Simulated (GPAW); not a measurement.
MgRh:

```
Rh Mg
1.0
     3.09920    0.00000    0.00000
     0.00000    3.09920    0.00000
     0.00000    0.00000    3.09920
Rh Mg
1 1
Cartesian
  1.5496 1.5496 1.5496
  0.0000 0.0000 0.0000
```

* Program: GPAW 26.7.0
* Task: single point
* Functional: PBE
* Potentials or basis: GPAW PAW data sets (gpaw-data 1.2.1)
* Cutoff: 800 eV
* Basis: pw
* k mesh: 9 × 9 × 9
* Occupations: fermi-dirac, width 0.05 eV
* Spin: no spin polarisation

On this cell: pressure 3.3 GPa; largest force zero by symmetry; band gap on the k mesh none (metal or under the smearing width).

The same run follows on a disturbed copy (atoms moved at random, drawn with an rms of 0.05 Å):

```xyz
2
Lattice="3.0992 0.0000 0.0000 0.0000 3.0992 0.0000 0.0000 0.0000 3.0992" Properties=species:S:1:pos:R:3 pbc="T T T"
Rh    1.5267    1.6441    1.5722
Mg    0.0273    0.0570   -0.0002
```

Q: What changes?

A: The energy (extrapolated to zero smearing) moves by +6.4 meV/atom; pressure 3.5 GPa; largest force 0.387 eV/Å; band gap on the k mesh none (metal or under the smearing width).

Forces on the atoms (eV/Å):
```
Rh   0.291 -0.218 -0.133
Mg  -0.291  0.218  0.133
```

Stress tensor (GPa, compression positive):
```
 3.42 -0.18 -0.11
-0.18  3.48  0.08
-0.11  0.08  3.52
```

Time and hardware: of two timed runs behind this (PBE single point; inputs of 2 atoms), the shorter took 25 s of wall time and the longer 4.1 min, on one thread of Arm Neoverse V1. The hosts were shared with other jobs.
